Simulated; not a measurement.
Self-consistent states of MnI2 (P-3m1)

All numbers are calculated (PBE+U, U_eff = 4.0 eV (Dudarev form) on Mn d, fully localised double counting, scalar-relativistic datasets, 420 eV, PAW set soft_2, 5×5×2 mesh, Gaussian smearing of 0.05 eV) with a plane-wave PAW code.

```xyz
6
Lattice="4.1600 0.0000 0.0000 -2.0800 3.6027 0.0000 0.0000 0.0000 13.6400" Properties=species:S:1:pos:R:3 pbc="T T T"
Mn    0.0000    0.0000    0.0000
I     0.0000    2.4018    1.7050
I     2.0800    1.2009    5.1150
Mn    0.0000    0.0000    6.8200
I     0.0000    2.4018    8.5250
I     2.0800    1.2009   11.9350
```

The structure is that of a cell as deposited in COD, unrelaxed. The cell shown is twice the primitive one, so that more magnetic patterns fit.

Cell and atoms stay fixed, and the cell was started in 17 ways, of which 2 didn't converge and are left out, without spin–orbit coupling. The starts were built for 5 d electrons on Mn, a formal count that the converged states needn't keep. Starting moments of the plain starts: Mn1 5.00; Mn4 5.00 μB (atoms counted from 1).

Energies count from the lowest free state found; constrained states (a lock kept on the moments, or spin off) can lie above or below free ones. A natural orbital (eigenvector of a shell's occupation matrix) is counted as filled above 0.75 (0.9 in a metal) and as partly filled from 0.35 up to that; ↑ and ↓ are the spin channels.

```tsv
state	reached from	ΔE (meV/atom)	gap (eV)	P (GPa)	cell spin moment (μB)	site spin moments (μB)	shell filling	Hubbard energy (eV/cell)	flags
1	antiferromagnetic site moments held at Mn1 4.65; Mn4 -4.65 μB at first, then free; antiferromagnetic start, free	0.0	2.86	0.9	0.00	Mn 4.65, -4.65	Mn 5↑ 0↓, 5.25 e; Mn 0↑ 5↓, 5.25 e	0.97	–
2	antiferromagnetic directions held (constrained)	0.0	2.86	0.9	0.00	Mn 4.65, -4.65	Mn 5↑ 0↓, 5.25 e; Mn 0↑ 5↓, 5.25 e	0.97	–
3	ferromagnetic start, free, symmetry kept, no search; ferromagnetic start, free, natural orbitals of the symmetric run filled by rank; total moment held at first, then free, 5.00 μB per cell; 1 more	0.4	2.78	0.9	10.00	Mn 4.65	Mn 5↑ 0↓, 5.25 e	0.96	–
4	total moment locked, 10.00 μB per cell (constrained)	0.4	2.78	0.9	10.00	Mn 4.65	Mn 5↑ 0↓, 5.25 e	0.96	–
5	site moments held at Mn1 4.42; Mn4 4.42 μB (constrained)	51.4	1.86	–	10.00	Mn 4.42; I 0.14	Mn 5↑ 0↓, 5.37 e	1.38	–
6	site moments held at Mn1 4.89; Mn4 4.89 μB (constrained)	65.8	2.41	–	10.00	Mn 4.89; I -0.06	Mn 5↑ 0↓, 5.15 e	0.61	–
7	ferrimagnetic site moments held at Mn1 4.65; Mn4 -1.86 μB at first, then free	417.9	1.99	-0.3	4.00	Mn 4.65, -1.07; I 0.06	Mn 5↑ 0↓, 5.25 e; Mn 2↑ 3↓, 5.46 e	1.36	–
8	total moment locked, 7.50 μB per cell (constrained)	629.6	metal	-1.5	7.50	Mn 4.05; I -0.16	Mn 5↑ 0↓, 5.60 e	2.68	–
9	total moment locked, 5.00 μB per cell (constrained)	1122.7	metal	-3.4	5.00	Mn 2.83; I -0.17	Mn 3↑(+2 partly) 0↓(+2 partly), 5.75 e	4.10	–
10	no spin polarisation	1551.1	metal	-5.0	0.00	under 0.05	Mn 2 filled, 1 partly in each spin, 5.70 e	4.15	–
11	total moment locked at zero, no site moments, 0.00 μB per cell (constrained)	1551.1	metal	-5.0	0.00	under 0.05	Mn 2↑(+1 partly) 2↓(+1 partly), 5.70 e	4.15	–
```

The lowest free state (state 1) has 5 d electrons in filled orbitals, 5 of them unpaired, the high-spin filling, a gap of 2.86 eV. Its natural occupations are Mn1 spin up: 1.00 1.00 1.00 1.00 1.00; Mn1 spin down: 0.02 0.02 0.02 0.10 0.10; Mn4 spin up: 0.02 0.02 0.02 0.10 0.10; Mn4 spin down: 1.00 1.00 1.00 1.00 1.00. Since all bands are wholly filled or empty, the fractional occupations (0.10) come from mixing of the shell with the neighbours' orbitals (covalency), not from partly filled bands.

State 7 lies 417.9 meV/atom higher, or 2.51 eV per cell. It has a gap of 1.99 eV and a whole-number cell moment of 4 μB, as a collinear insulator must have; natural occupations Mn1 spin up: 1.00 1.00 1.00 1.00 1.00; Mn1 spin down: 0.02 0.02 0.02 0.10 0.10; Mn4 spin up: 0.02 0.08 0.08 1.00 1.00; Mn4 spin down: 0.15 0.15 1.00 1.00 1.00. On Mn4, N↑ − N↓ is 1.13 in size in state 7 against 4.74 in state 1: with fewer parallel spins, state 7 lacks part of the exchange energy behind Hund's first rule. With J = 0 the Hubbard energy is (U/2) Σ λ(1 − λ), a penalty on fractional natural occupations. The sums Σ λ(1 − λ) over the cell's shells are 0.48 for state 1 and 0.68 for state 7, which at U/2 = 2.00 eV give 0.97 and 1.36 eV per cell. Of the difference of 2.51 eV per cell, the Hubbard term gives 0.39 eV and all other terms 2.12 eV, so the Hubbard term itself makes little of it, though U shapes both states. The other terms are taken on each state's own density, so they aren't the result of a run without U.

Opposed moments on the two ions of this cell turn none of the 6 nearest magnetic neighbours at 4.16 Å against each other; some of these neighbours are also nearest neighbours of each other, so no collinear order can turn them all.

In the lowest free state the fixed cell carries forces up to 0.17 eV/Å; relaxing would change energies and could change the order of close states.

A still lower state can't be excluded. For metallic states the mesh is coarse, so energy differences carry some meV/atom. Spin–orbit coupling is left out. U is one value of a scan, not fitted to this compound, so the states needn't resemble the real material's. Stress under a held lock on site moments or directions isn't converged. A gap on the mesh alone may shrink between mesh points.

Cost: 15 timed runs behind this (inputs of 6 atoms) took 4.4 to 16 s of wall time each (median 9.3 s), on 4 threads of Arm Neoverse V1. Launch command: `dft run input.yaml --threads 4 --pin off --max-ram 6144MiB --backend cpu --events-out ev --progress --plain --runs-dir out`. The hosts were shared, and the program was a development build.
